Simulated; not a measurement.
A crystal relaxed with r2SCAN in a PAW code has space group Pm-3m (No. 221) and a = 4.517 Å.

| atom | site | x | y | z |
| --- | --- | --- | --- | --- |
| Xx | 1a | 0.0000 | 0.0000 | 0.0000 |
| Ca | 1b | 0.5000 | 0.5000 | 0.5000 |
| H | 3c | 0.0000 | 0.5000 | 0.5000 |

r2SCAN gives a direct gap of 3.77 eV at M. HSE06 gives a direct gap of 4.46 eV at M. With PBE the gap is 3.27 eV and direct, at M. Meshes: r2SCAN 6×6×6, HSE06 4×4×4, PBE 6×6×6. r2SCAN's ε∞ is 3.0 in all directions.

**Question.** Which element is Xx?
A. K
B. Cs
C. Na
D. Rb

**Answer.** D. Xx is Rb: a 5-atom cell of RbCaH3 started from a crystallographic database with hydrogen sites as listed. Rb is surrounded by 12 H at 3.19 Å; Ca is surrounded by 6 H at 2.26 Å; H is surrounded by 2 Ca at 2.26 Å and 4 Rb at 3.19 Å.

No spin polarisation and no zero-point or thermal motion.

The meshes of the hybrids are coarse, so their gaps aren't converged to the digits shown.

For a response run the program warns that the ground state's bands aren't all converged, so ε∞ carries an extra error.
